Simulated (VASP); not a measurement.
# AlAs (F-43m) in VASP: a series of runs

Aim: see how the results for AlAs move with the level of theory and the settings. Levels: LDA, PBE, HSE06. Tasks: atomic charges, electron localisation function, single point, relaxation of cell and atoms.

Program: VASP 6.6.1. These are calculated values, not measurements. Logs are shortened: lines on timing, memory, paths and dates and some standing lists are left out, and cuts for length are marked.

## 1. The crystal as given

It takes space group F-43m (No. 216, cubic). The conventional cell has a = 5.661 Å, b = 5.661 Å, c = 5.661 Å, α = 90.00°, β = 90.00°, γ = 90.00°. As (site symmetry -43m) has 4 Al at 2.45 Å as nearest neighbours. Al (site symmetry -43m) has 4 As at 2.45 Å as nearest neighbours.

## 2. Atomic charges, LDA

Input file INCAR:

```
ALGO = Fast ; EDIFF = 1E-6
ENCUT = 520 ; ISIF = 2
ISMEAR = 0 ; LASPH = True
LCHARG = False ; LORBIT = 10
LREAL = False ; LWAVE = False
NELM = 100 ; PREC = Accurate
SIGMA = 0.02
```

Input file KPOINTS:

```
k-points
0
Gamma
  8 8 8
```

Input file POSCAR:

```
AlAs
1.0
    0.0000000000      2.8304000000      2.8304000000
    2.8304000000      0.0000000000      2.8304000000
    2.8304000000      2.8304000000      0.0000000000
As Al
1 1
Direct
    0.7500000000      0.7500000000      0.7500000000
    0.0000000000      0.0000000000      0.0000000000
```

Potentials or basis: VASP PAW LDA potentials, release 64 (As, Al).

Command:

```console
$ cat potpaw_LDA.64/As/POTCAR potpaw_LDA.64/Al/POTCAR > POTCAR
$ mpirun -np 1 vasp_std > vasp.out
```

OUTCAR:

```text
EDIFF = 1E-6
   ENCUT = 520
   ISIF = 2
   ISMEAR = 0
   LASPH = True
   LORBIT = 10
   LREAL = False
   NELM = 100
   PREC = Accurate

 ion  position               nearest neighbor table
   1  0.750  0.750  0.750-   2 2.45   2 2.45   2 2.45   2 2.45
   2  0.000  0.000  0.000-   1 2.45   1 2.45   1 2.45   1 2.45

  LATTYP: Found a face centered cubic cell.
 ALAT       =     5.6608000000

  Lattice vectors:

 A1 = (   0.0000000000,   2.8304000000,   2.8304000000)
 A2 = (   2.8304000000,   0.0000000000,   2.8304000000)
 A3 = (   2.8304000000,   2.8304000000,   0.0000000000)

Analysis of symmetry for initial positions (statically):
=====================================================================
 Subroutine PRICEL returns:
 Original cell was already a primitive cell.

 Routine SETGRP: Setting up the symmetry group for a
 face centered cubic supercell.

 Subroutine GETGRP returns: Found 24 space group operations
 (whereof 24 operations were pure point group operations)
 out of a pool of 48 trial point group operations.

The static configuration has the point symmetry T_d .

Analysis of symmetry for dynamics (positions and initial velocities):
=====================================================================
 Subroutine PRICEL returns:
 Original cell was already a primitive cell.

 Routine SETGRP: Setting up the symmetry group for a
 face centered cubic supercell.

 Subroutine GETGRP returns: Found 24 space group operations
 (whereof 24 operations were pure point group operations)
 out of a pool of 48 trial point group operations.

The dynamic configuration has the point symmetry T_d .

 Subroutine INISYM returns: Found 24 space group operations
 (whereof 24 operations are pure point group operations),
 and found     1 'primitive' translations

----------------------------------------------------------------------------------------

                                     Primitive cell

  volume of cell :      45.3496

  direct lattice vectors                    reciprocal lattice vectors
     0.000000000  2.830400000  2.830400000    -0.176653477  0.176653477  0.176653477
     2.830400000  0.000000000  2.830400000     0.176653477 -0.176653477  0.176653477
     2.830400000  2.830400000  0.000000000     0.176653477  0.176653477 -0.176653477

[... 93 lines left out ...]
   PSTRESS=    0.0 pullay stress
   NELECT =       8.0000    total number of electrons
   NUPDOWN=      -1.0000    fix difference up-down
   EMIN   =  10.00;   EMAX   =-10.00  energy-range for DOS
   EFERMI =   0.00;   METHOD = LEGACY
   ISMEAR =     0;   SIGMA  =   0.02  broadening in eV -4-tet -1-fermi 0-gaus
   EFERMI_NEDOS =   21; number of points for ismear=-14 and -15
   IALGO  =     68    algorithm
   IMIX   =      4    mixing-type and parameters
     AMIX     =   0.40;   BMIX     =  1.00
     AMIX_MAG =   1.60;   BMIX_MAG =  1.00
  volume/ion in A,a.u.               =      22.67       153.02
  Fermi-wavevector in a.u.,A,eV,Ry     =   0.918150  1.735052 11.469706  0.843000
  Thomas-Fermi vector in A             =   2.043199
   LORBIT       =     10    0 simple, 1 ext, 2 COOP (PROOUT), +10 PAW based schemes
   GGA     = CA    functional components
   LHFCALC =     F    Hartree Fock is set to
   AEXX    =    0.0000 exact exchange contribution
   IVDW    =     0    specifies the selected vdW correction
   LEPSILON=     F    determine dielectric tensor
   LRPA    =     F    only Hartree local field effects (RPA)
 non-spin polarized calculation
 RMM-DIIS sequential band-by-band and
 Gauss-broadening in eV      SIGMA  =   0.02
  energy-cutoff  :      520.00
  volume of cell :       45.35
 maximum number of plane-waves:      1243
 NGX is ok and might be reduce to    30
   NGX = 15   NGY = 15   NGZ = 15

 number of electron       8.0000000 magnetization

 Free energy of the ion-electron system (eV)
  ---------------------------------------------------
  ext. energy  EPLUGINS =         0.00000000
  ---------------------------------------------------
  free energy    TOTEN  =       -10.51262461 eV

  energy without entropy =      -10.51262461  energy(sigma->0) =      -10.51262461

 E-fermi :   3.9180     XC(G=0):  -9.2789

 val. band max:        3.7814900204   @ k =   0.0000   0.0000   0.0000
 cond. band min:       5.1206715518   @ k =   0.5000   0.5000   0.0000
 fundamental gap:      1.3391815315
 Fermi energy:         3.9180195446

 k-point     1 :       0.0000    0.0000    0.0000
  band No.  band energies     occupation
      1      -8.1128      2.00000
      2       3.7815      2.00000
      3       3.7815      2.00000
      4       3.7815      2.00000
      5       5.6651      0.00000
      6       8.0280      0.00000
      7       8.0280      0.00000
      8       8.0280      0.00000
[... 243 lines left out ...]
 k-point    24 :      -0.3750    0.2500    0.1250
  band No.  band energies     occupation
      1      -6.4374      2.00000
      2      -1.4998      2.00000
      3       1.0695      2.00000
      4       2.2335      2.00000
      5       7.3688      0.00000
      6       7.9417      0.00000
      7      10.3977      0.00000
      8      11.3399      0.00000

 [... further k-points ...]

------------------------ aborting loop because EDIFF is reached ----------------------------------------

  FORCE on cell =-STRESS in cart. coord.  units (eV):
  Direction    XX          YY          ZZ          XY          YZ          ZX
  --------------------------------------------------------------------------------------
  -------------------------------------------------------------------------------------
  Total       -0.2494900     -0.2494900     -0.2494900     -0.0000000      0.0000000     -0.0000000
  in kB       -8.8143503     -8.8143503     -8.8143503     -0.0000000      0.0000000     -0.0000000
  external PRESSURE =      -8.8143503 kB  Pullay stress =       0.0000000 kB

 VOLUME and BASIS-vectors are now :
 -----------------------------------------------------------------------------
  energy-cutoff  :      520.00
  volume of cell :       45.35
      direct lattice vectors                 reciprocal lattice vectors
     0.000000000  2.830400000  2.830400000    -0.176653477  0.176653477  0.176653477
     2.830400000  0.000000000  2.830400000     0.176653477 -0.176653477  0.176653477
     2.830400000  2.830400000  0.000000000     0.176653477  0.176653477 -0.176653477

 POSITION                                       TOTAL-FORCE (eV/Angst)
 -----------------------------------------------------------------------------------
      4.24560      4.24560      4.24560         0.000000      0.000000      0.000000
      0.00000      0.00000      0.00000        -0.000000     -0.000000     -0.000000
 -----------------------------------------------------------------------------------
    total drift:                                0.000000      0.000000      0.000000

  FREE ENERGIE OF THE ION-ELECTRON SYSTEM (eV)
  ---------------------------------------------------
  free  energy   TOTEN  =       -10.5126246099 eV

  energy  without entropy=      -10.5126246099  energy(sigma->0) =      -10.51262461

 total charge

# of ion       s       p       d       tot
------------------------------------------
    1        1.202   1.689   0.024   2.915
    2        0.411   0.374   0.000   0.785
--------------------------------------------------
tot          1.614   2.063   0.024   3.701
```

Wall time 5.4 s (1 thread of Intel Xeon 6975P-C (Granite Rapids), shared host); peak memory 0.14 GiB.

Results:

* Free energy: -10.5126 eV
* Pressure: -0.9 GPa
* Band gap on the k mesh: 1.34 eV, indirect (least direct gap 1.88 eV)
* Valence electrons inside the program's atomic spheres: As 2.92; Al 0.79

Levels at points of the mesh, in eV from the valence-band top:
| k point | band 1 | band 2 | band 3 | band 4 | band 5 | band 6 | band 7 | band 8 |
| --- | --- | --- | --- | --- | --- | --- | --- | --- |
| (0.00, 0.00, 0.00) | -11.89 | 0.00 | 0.00 | 0.00 | 1.88 | 4.25 | 4.25 | 4.25 |
| (0.50, 0.00, 0.00) | -10.48 | -5.60 | -0.82 | -0.82 | 2.02 | 4.64 | 4.64 | 7.58 |
| (0.50, 0.50, 0.00) | -9.93 | -5.45 | -2.18 | -2.18 | 1.34 | 2.20 | 10.20 | 10.20 |

## 3. Electron localisation function, LDA

Input file INCAR:

```
PREC = Accurate ; ENCUT = 520
EDIFF = 1E-7 ; ISMEAR = 0
SIGMA = 0.02 ; LREAL = False
LASPH = True ; NELM = 60
ALGO = Normal ; ISIF = 2
LWAVE = False ; LCHARG = True
GGA = CA ; LELF = True
```

Input file KPOINTS:

```
Automatic mesh
0
Gamma
  8 8 8
```

POSCAR is that of step 2.

Potentials or basis: VASP PAW LDA potentials, release 64 (As, Al).

Command:

```console
$ cat potpaw_LDA.64/As/POTCAR potpaw_LDA.64/Al/POTCAR > POTCAR
$ mpirun -np 1 vasp_std > vasp.out
```

OUTCAR:

```text
PREC = Accurate
   ENCUT = 520
   EDIFF = 1E-7
   ISMEAR = 0
   LREAL = False
   LASPH = True
   NELM = 60
   ISIF = 2
   GGA = CA

 ion  position               nearest neighbor table
   1  0.750  0.750  0.750-   2 2.45   2 2.45   2 2.45   2 2.45
   2  0.000  0.000  0.000-   1 2.45   1 2.45   1 2.45   1 2.45

  LATTYP: Found a face centered cubic cell.
 ALAT       =     5.6608000000

  Lattice vectors:

 A1 = (   0.0000000000,   2.8304000000,   2.8304000000)
[... 451 lines left out ...]

------------------------ aborting loop because EDIFF is reached ----------------------------------------

  FORCE on cell =-STRESS in cart. coord.  units (eV):
  Direction    XX          YY          ZZ          XY          YZ          ZX
  --------------------------------------------------------------------------------------
  -------------------------------------------------------------------------------------
  Total       -0.2567402     -0.2567402     -0.2567402      0.0000000     -0.0000000      0.0000000
  in kB       -9.0704967     -9.0704967     -9.0704967      0.0000000     -0.0000000      0.0000000
  external PRESSURE =      -9.0704967 kB  Pullay stress =       0.0000000 kB

 VOLUME and BASIS-vectors are now :
 -----------------------------------------------------------------------------
  energy-cutoff  :      520.00
  volume of cell :       45.35
      direct lattice vectors                 reciprocal lattice vectors
     0.000000000  2.830400000  2.830400000    -0.176653477  0.176653477  0.176653477
     2.830400000  0.000000000  2.830400000     0.176653477 -0.176653477  0.176653477
     2.830400000  2.830400000  0.000000000     0.176653477  0.176653477 -0.176653477

 POSITION                                       TOTAL-FORCE (eV/Angst)
 -----------------------------------------------------------------------------------
      4.24560      4.24560      4.24560         0.000000     -0.000000      0.000000
      0.00000      0.00000      0.00000        -0.000000      0.000000      0.000000
 -----------------------------------------------------------------------------------
    total drift:                                0.000000      0.000000      0.000000

  FREE ENERGIE OF THE ION-ELECTRON SYSTEM (eV)
  ---------------------------------------------------
  free  energy   TOTEN  =       -10.5126239548 eV

  energy  without entropy=      -10.5126239548  energy(sigma->0) =      -10.51262395
```

OSZICAR:

```text
N       E                     dE             d eps       ncg     rms          rms(c)
DAV:   1     0.133743711137E+02    0.13374E+02   -0.31398E+03   472   0.748E+02
DAV:   2    -0.101877604318E+02   -0.23562E+02   -0.22905E+02   624   0.909E+01
DAV:   3    -0.108255984160E+02   -0.63784E+00   -0.63784E+00   560   0.195E+01
DAV:   4    -0.108286680999E+02   -0.30697E-02   -0.30697E-02   720   0.160E+00
DAV:   5    -0.108286721971E+02   -0.40972E-05   -0.40972E-05   616   0.510E-02    0.336E+00
DAV:   6    -0.105729224181E+02    0.25575E+00   -0.49459E-01   520   0.316E+00    0.189E+00
DAV:   7    -0.105163361113E+02    0.56586E-01   -0.20244E-01   616   0.212E+00    0.678E-01
DAV:   8    -0.105126169358E+02    0.37192E-02   -0.12079E-02   480   0.638E-01    0.928E-02
DAV:   9    -0.105126074856E+02    0.94502E-05   -0.46421E-04   608   0.153E-01    0.481E-02
DAV:  10    -0.105126228561E+02   -0.15371E-04   -0.23054E-05   584   0.330E-02    0.110E-02
DAV:  11    -0.105126240257E+02   -0.11696E-05   -0.13852E-06   600   0.747E-03    0.355E-03
DAV:  12    -0.105126239548E+02    0.70945E-07   -0.86451E-07   512   0.460E-03
   1 F= -.10512624E+02 E0= -.10512624E+02  d E =-.485247E-24
```

Run time: 4.8 s. Hardware: 1 thread of Intel Xeon 6975P-C (Granite Rapids), shared host; peak memory 0.15 GiB.

Results:

```
Free energy            : -10.5126 eV
Pressure               : -0.9 GPa
Band gap on the k mesh : 1.34 eV, indirect (least direct gap 1.88 eV)
```

## 4. Single point, PBE

Input file INCAR:

```
SYSTEM = AlAs
PREC = Accurate
ENCUT = 520
EDIFF = 1E-6
ISMEAR = 0
SIGMA = 0.017
LREAL = .FALSE.
LASPH = .TRUE.
NELM = 100
ALGO = Fast
ISIF = 2
LWAVE = .FALSE.
LCHARG = .FALSE.
GGA = PE
NBANDS = 11
```

Input file KPOINTS:

```
Automatic mesh
0
G
  8 8 8
  0 0 0
```

POSCAR is that of step 3.

Potentials or basis: VASP PAW PBE potentials, release 64 (As, Al).

Command:

```console
$ cat potpaw_PBE.64/As/POTCAR potpaw_PBE.64/Al/POTCAR > POTCAR
$ mpirun -np 1 vasp_std > vasp.out
```

OUTCAR:

```text
SYSTEM = AlAs
   PREC = Accurate
   ENCUT = 520
   EDIFF = 1E-6
   ISMEAR = 0
   LREAL = .FALSE.
   LASPH = .TRUE.
   NELM = 100
   ISIF = 2
   GGA = PE

 ion  position               nearest neighbor table
   1  0.750  0.750  0.750-   2 2.45   2 2.45   2 2.45   2 2.45
   2  0.000  0.000  0.000-   1 2.45   1 2.45   1 2.45   1 2.45

  LATTYP: Found a face centered cubic cell.
 ALAT       =     5.6608000000

  Lattice vectors:

 A1 = (   0.0000000000,   2.8304000000,   2.8304000000)
[... 524 lines left out ...]

------------------------ aborting loop because EDIFF is reached ----------------------------------------

  FORCE on cell =-STRESS in cart. coord.  units (eV):
  Direction    XX          YY          ZZ          XY          YZ          ZX
  --------------------------------------------------------------------------------------
  -------------------------------------------------------------------------------------
  Total        0.7867591      0.7867591      0.7867591     -0.0000000      0.0000000      0.0000000
  in kB       27.7957834     27.7957834     27.7957834     -0.0000000      0.0000000      0.0000000
  external PRESSURE =      27.7957834 kB  Pullay stress =       0.0000000 kB

 VOLUME and BASIS-vectors are now :
 -----------------------------------------------------------------------------
  energy-cutoff  :      520.00
  volume of cell :       45.35
      direct lattice vectors                 reciprocal lattice vectors
     0.000000000  2.830400000  2.830400000    -0.176653477  0.176653477  0.176653477
     2.830400000  0.000000000  2.830400000     0.176653477 -0.176653477  0.176653477
     2.830400000  2.830400000  0.000000000     0.176653477  0.176653477 -0.176653477

 POSITION                                       TOTAL-FORCE (eV/Angst)
 -----------------------------------------------------------------------------------
      4.24560      4.24560      4.24560        -0.000000     -0.000000     -0.000000
      0.00000      0.00000      0.00000         0.000000      0.000000      0.000000
 -----------------------------------------------------------------------------------
    total drift:                                0.000000      0.000000      0.000000

  FREE ENERGIE OF THE ION-ELECTRON SYSTEM (eV)
  ---------------------------------------------------
  free  energy   TOTEN  =        -9.3734008681 eV

  energy  without entropy=       -9.3734008681  energy(sigma->0) =       -9.37340087
```

Run time: 6.7 s. Hardware: 1 thread of Intel Xeon 6975P-C (Granite Rapids), shared host; peak memory 0.16 GiB.

Results:

* Free energy: -9.3734 eV
* Pressure: 2.8 GPa
* Band gap on the k mesh: 1.43 eV, indirect (least direct gap 2.06 eV)

A k mesh can miss the band edges. PBE gaps usually lie below the measured ones, often by a third to a half.

[end of part 1 of 2]
